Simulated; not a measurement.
# YbSi2 (P6/mmm): reference runs

How does YbSi2 come out in PBE? The cell is run as given and disturbed.

Everything below comes from runs of the program. Logs are shortened: lines on timing, memory, paths and dates and some standing lists are left out, and cuts for length are marked.

**1. Starting point**

It takes space group P6/mmm (No. 191, hexagonal). The conventional cell has a = 3.771 Å, b = 3.771 Å, c = 4.098 Å, α = 90.00°, β = 90.00°, γ = 120.00°. Yb (site symmetry 6/mmm) has 12 Si at 2.99 Å as nearest neighbours. Si (site symmetry -6m2) has 3 Si at 2.18 Å as nearest neighbours.

**2. Single point, PBE, collinear spin, ferromagnetic start**

Input file input.yaml:

```yaml
crystal:
  lattice:
    - [3.771, 0.0, 0.0]
    - [-1.8855, 3.2657817977, 0.0]
    - [0.0, 0.0, 4.098]
  atoms:
    - { symbol: Yb, position: [0.0, 0.0, 0.0], spin: 1.0 }
    - { symbol: Si, position: [0.6666666667, 0.3333333333, 0.5] }
    - { symbol: Si, position: [0.3333333333, 0.6666666667, 0.5] }
hamiltonian:
  xc: pbe
  pseudopotentials: { kind: paw }
magnetization:
  spin_polarized: true
kpoints:
  mp_grid: { grid: [8, 8, 7] }
scf:
  occupations: { method: fermi_dirac, width: 0.05 }
output:
  forces: true
  stress: true
  eigenvalues: true
```

Potentials or basis: built-in PAW.

On the command line:

```console
$ dft run input.yaml --threads 2 --pin off --max-ram 5120MiB --backend cpu --events-out ev --progress --plain --runs-dir out
```

The log of the run:

```text
Warning: where an SCF of this run starts from atoms to list the orders of its open shells, Yb (site 0, from 0) starts with 0.44 μB on its 4f shell and 0.44 μB on its 5d shell, in the place of the 1.00 μB that the deck gives it: its open shells can hold no more by Hund's first rule. To start from spheres of the given moment, type scf.initial_density.shell_occupations: []
Warning: RAYON_NUM_THREADS=2 ignored (pool sized by the plan → 2); use --threads N
Engine: dft, x86_64-unknown-linux-gnu
Pseudopotentials: kind: paw
Pseudopotential: Yb, paw, valence charge 24, recommended cutoff 420 eV (normal), Yb.paw
Pseudopotential: Si, paw, valence charge 4, recommended cutoff 420 eV (normal), Si.paw
Functional definition: PBE
  parameter kappa = 0.804
  parameter beta = 0.06672455060314922
  exchange = pbe_x(kappa = kappa, mu = beta*pi^2/3)
  correlation = pbe_c(beta = beta)
Crystal: 3 atoms, lattice volume = 50.468 Å³
Basis set: ecut = 420 eV, 985 PW (Γ), exchange–correlation on 54×54×60 points (8 copies of the dense FFT grid, shifted against one another)
Bands: 21, of which v1, the nominal top of the filled ones, is band 16 counted from 1 (15 counted from 0)
Symmetry: 24 space group operations
Space group: P6/mmm (ITA 191), of the structure as read, at distance tolerance 3.7e-5 Å
Magnetic group: BNS 191.233 (UNI 1463), of the structure as read, at distance tolerance 3.7e-5 Å
k-points: 40 of 448
Non-local potential: Yb, projectors of the file, l = 0: 3, l = 1: 2, l = 2: 2, l = 3: 3
Non-local potential: Si, projectors of the file, l = 0: 2, l = 1: 2, l = 2: 2
PAW form: soft (Blöchl's): semilocal exchange-correlation on the pseudo side does not see the compensation charge
PAW one-centre angular grid: Yb, 590 points (default); XC on 64 Gauss nodes
PAW one-centre angular grid: Si, 110 points (default); XC on 64 Gauss nodes
Initial density: superposition of atomic densities (chi_scale 0.1, normalization cell)
Starting moments: Σ|m| = 1 μB on 1 of 3 sites
Initial wavefunctions: pseudopotential atomic-orbital guess
Functional: x = pbe(κ = 0.804, μ = 0.2195149727645171), c = pbe(β = 0.06672455060314922)
SCF iter   1: F=—  HF=-15067.911218 eV  |F-HF|=—  |Δ(HF+E_count)|=         —  Δρ=5.13e-2 (↑5.13e-2 ↓2.00e-2)  dr2=1.41e0  dr2_m=4.12e-1  M=0.082 μB ∫|m|=0.091 μB  β_m=0.30  ethr=3.10e-3  ⟨swp⟩=6.6  Hψ=9250  notcnv=0
Mixer restart at iter 1: flushing history
[... 11 lines left out ...]
SCF iter  11: F=—  HF=-15067.594198 eV  |F-HF|=—  |Δ(HF+E_count)|=   7.04e-7  Δρ=3.79e-6 (↑3.79e-6 ↓3.58e-6)  dr2=2.42e-8  dr2_m=6.01e-12  M=-0.000 μB ∫|m|=0.000 μB  β_m=1.00  ethr=1.98e-9  ⟨swp⟩=2.1  Hψ=2996  notcnv=0  defer=12
SCF iter  12: F=-15067.594198 eV  HF=-15067.594198 eV  |F-HF|=1.93e-8  |Δ(HF+E_count)|=   1.36e-8  Δρ=2.54e-6 (↑2.43e-6 ↓2.54e-6)  dr2=1.24e-8  dr2_m=1.85e-12  M=-0.000 μB ∫|m|=0.000 μB  ethr=7.56e-11  ⟨swp⟩=4.1  Hψ=7905  notcnv=0
SCF 1 converged in 12 iterations: F = -15067.594198 eV  dr2 = 1.24e-8
WARN: the starting moments were not kept: the SCF closed with an absolute magnetisation of 1.1e-6 μB, where they sum to 1 μB in size (1 site). That is at most 0.1 of that sum. Measured as dr2_m measures the in/out step, that magnetisation stands 3.7e-13 eV from none, at or under the dr2_threshold of 1.0e-7 eV: it is no larger than a step whose dr2_m would equal this threshold. The system may hold no moment; this SCF shows only that its start led to no more than that. To try another start: raise the starting moments (crystal.atoms[].spin, magnetization.per_species, magnetization.initial_magnetization, or on a non-collinear deck that types none of these the spinor_matrix: blocks that start its atoms; where the total moment is fixed, keep their sum and leave initial_magnetization as it is; typed ones take the place of any that the run laid by itself, positive ones on a crystal's lanthanoids without a Hubbard term where scf.initial_density.shell_occupations: [] is typed) or, if the notice of its spin-set hold's release reads "site moments contracting" or "site moments show no strong build", lengthen the hold (scf.mixing.spin_hold: { on: { confirm: 4 } }). Each may lead to a state that holds a moment. A second SCF, from the converged charge density, with the starting moments and any scf.initial_density.shell_occupations laid on it anew, would have followed, and was not run: the deck does not ask for one (magnetization.retry_lost_moments is false, the default). To let it run, set magnetization.retry_lost_moments: true and run the deck again, where that key's refused combinations let it; where memory then withholds it, that run's warning says so.
SCF converged after 12 iterations
Magnetization: -0.0000 μB (16.0000 up, 16.0000 down)
Absolute magnetization: 0.0000 μB (∫|ρ↑−ρ↓|, with the PAW one-centre terms)
Spin contamination: 0.0000 ħ² per cell (⟨S²⟩ above its minimum at these occupations)
Per-site moments (μB) at R_I (Å): [(1.5427437120482018e-7, 1.2332679385000378), (6.190952382239508e-8, 0.8980899943635289), (6.19095235996352e-8, 0.8980899943635289)]
Free energy (F): -15067.594198 eV
Harris-Foulkes:  -15067.594198 eV  (|F-HF|=1.93e-8)
Internal energy: -15067.584854 eV  (E = F + TS)
E sigma→0 (E₀):  -15067.589526 eV
Entropy (-TS):   -0.009345 eV (-3.115 meV/atom)
Fermi energy:    14.047586 eV
--- Per-component energies (eV) ---
  E_band       = 136.230569
  E_kinetic    = 454.620830
  E_local      = -6314.776941  (includes V_loc(G=0)·N_el)
  E_nonlocal   = 587.081740
  E_hartree    = 2796.451895
  E_xc         = -282.554506
  E_vxc        = -308.689198  (∫ρ·V_xc dr)
  E_paw        = -8371.408201  (= ΣΔE_a)
  E_vpaw       = 125.102115  (= ΣTr[D̂ρ^β])
  E_aug_tail   = 0.000015  (compensation charges beyond the density's cutoff)
  E_ewald      = -3936.999685
  E_smearing   = -0.009345  (= −TS)
  E_closure    = 0.000000  (closes the sum)
  Σ components = -15067.594198   (vs F -15067.594198, Δ=0.00e0)
--- Forces (eV/Å), atoms counted from 1 ---
  atom   1  Yb    -0.00000000    -0.00000000     0.00000000
  atom   2  Si     0.00000000     0.00000000     0.00000000
  atom   3  Si    -0.00000000    -0.00000000     0.00000000
  max |Σ_I F_I| component: 1.85e-17 eV/Å
--- Stress (GPa, compression-positive) ---
       22.335861       0.000000      -0.000000
       -0.000000      22.335861      -0.000000
       -0.000000      -0.000000       0.354394
  P = ⅓ Tr σ = 15.0087 GPa (150.087 kbar)
--- Band table (eV; the first three rows and the last of 80) ---
  k-point 0 ↑: bands = ["-37.4105", "-9.8588", "-9.5935", "-9.5935", "0.7791", "10.8141", "10.8358", "10.8358", "12.4187", "13.0929", "13.1340", "13.1340", "13.2569", "13.2569", "13.4609", "13.4835", "15.0727", "15.6607", "15.6607", "18.1170", "18.1170"]
  k-point 1 ↑: bands = ["-37.4102", "-9.8869", "-9.5917", "-9.5917", "0.9456", "9.7199", "10.9109", "10.9109", "13.0883", "13.1277", "13.1464", "13.1464", "13.2843", "13.2843", "13.4836", "13.9266", "15.0638", "15.0638", "15.1528", "18.0205", "18.0205"]
  k-point 2 ↑: bands = ["-37.4094", "-9.9490", "-9.5876", "-9.5876", "1.3610", "8.3016", "11.0937", "11.0937", "13.1917", "13.1917", "13.2036", "13.2136", "13.3724", "13.3724", "13.4837", "14.2453", "14.2453", "15.3840", "15.4849", "16.7552", "16.7552"]
  k-point 39 ↓: bands = ["-37.3988", "-9.9030", "-9.7944", "-9.7249", "4.0585", "5.0148", "8.3104", "11.0512", "11.2654", "13.2614", "13.2849", "13.3003", "13.3068", "13.3187", "13.3422", "13.4563", "15.5783", "16.9697", "18.7586", "19.3909", "19.6900"]
```

It took 1.3 s on 2 threads of AMD EPYC 9R45 (Zen 5), shared host; peak memory 0.52 GiB.

What came out:

```
Free energy            : -15067.5942 eV
Pressure               : 15.0 GPa
Band gap on the k mesh : none (metal or under the smearing width)
Net moment             : 0.00 μB per cell
Absolute moment        : 0.00 μB per cell
```

Stress tensor (GPa, compression positive):
```
22.34  0.00  0.00
 0.00 22.34  0.00
 0.00  0.00  0.35
```

Caveat: so large a pressure means that the cell lies far from this level's equilibrium, or that cutoff or potentials fall short; spin-orbit coupling is left out, which moves the levels of the heavy elements; without U or exact exchange the f levels are misplaced, which can close gaps and shift moments and volumes; the starting moments weren't kept. The state reached can hang on the start; a lower one may exist.

**3. Single point, PBE, collinear spin, ferromagnetic start (atoms moved at random, drawn with an rms of 0.05 Å)**

input.yaml, as its differences from that of step 2:

```diff
@@ -6,5 +6,5 @@
   atoms:
-    - { symbol: Yb, position: [0.0, 0.0, 0.0], spin: 1.0 }
-    - { symbol: Si, position: [0.6666666667, 0.3333333333, 0.5] }
-    - { symbol: Si, position: [0.3333333333, 0.6666666667, 0.5] }
+    - { symbol: Yb, position: [-0.009345, -0.005467, 0.003096], spin: 1.0 }
+    - { symbol: Si, position: [0.684392, 0.333894, 0.495825] }
+    - { symbol: Si, position: [0.328639, 0.663078, 0.506758] }
 hamiltonian:
```

Potentials or basis: built-in PAW.

On the command line:

```console
$ dft run input.yaml --threads 2 --pin off --max-ram 5120MiB --backend cpu --events-out ev --progress --plain --runs-dir out
```

It took 11 s on 2 threads of AMD EPYC 9R45 (Zen 5), shared host; peak memory 0.84 GiB.

The run converged. Its results:

```yaml
Free_energy: -15067.5248 eV
Pressure: 15.5 GPa
Largest_force: 1.778 eV/Å
Band_gap_on_the_k_mesh: none (metal or under the smearing width)
Net_moment: 0.00 μB per cell
Absolute_moment: 0.00 μB per cell
```

Forces in eV/Å, atoms in the order of the input:
```
Yb   0.310  0.060 -0.071
Si  -1.726 -0.425 -0.026
Si   1.416  0.365  0.098
```

Stress tensor (GPa, compression positive):
```
24.15  4.86  0.08
 4.86 21.94  0.04
 0.08  0.04  0.51
```

Levels at points of the mesh, in eV from the Fermi level:
Spin up:
```
             k point  band 13  band 14  band 15  band 16  band 17  band 18  band 19  band 20
  (0.00, 0.00, 0.00)    -0.78    -0.78    -0.58    -0.55     1.02     1.38     1.88     3.96
 (0.00, -0.50, 0.00)    -0.71    -0.69    -0.59    -0.55     0.98     2.32     2.68     3.35
 (-0.50, 0.00, 0.00)    -0.71    -0.69    -0.59    -0.55     0.73     2.27     2.55     3.44
(-0.50, -0.50, 0.00)    -0.71    -0.69    -0.59    -0.55     1.13     2.32     2.76     3.31
```
Spin down:
| k point | band 12 | band 13 | band 14 | band 15 | band 16 | band 17 | band 18 | band 19 | band 20 | band 21 |
| --- | --- | --- | --- | --- | --- | --- | --- | --- | --- | --- |
| (0.00, 0.00, 0.00) | -0.87 | -0.78 | -0.78 | -0.58 | -0.55 | 1.02 | 1.38 | 1.88 | 3.96 | 4.17 |
| (0.00, -0.50, 0.00) | -0.71 | -0.71 | -0.69 | -0.59 | -0.55 | 0.98 | 2.32 | 2.68 | 3.35 | 5.50 |
| (-0.50, 0.00, 0.00) | -0.71 | -0.71 | -0.69 | -0.59 | -0.55 | 0.73 | 2.27 | 2.55 | 3.44 | 5.51 |
| (-0.50, -0.50, 0.00) | -0.71 | -0.71 | -0.69 | -0.59 | -0.55 | 1.13 | 2.32 | 2.76 | 3.31 | 5.48 |

Caveat: spin-orbit coupling is left out, which moves the levels of the heavy elements; without U or exact exchange the f levels are misplaced, which can close gaps and shift moments and volumes; the starting moments weren't kept.
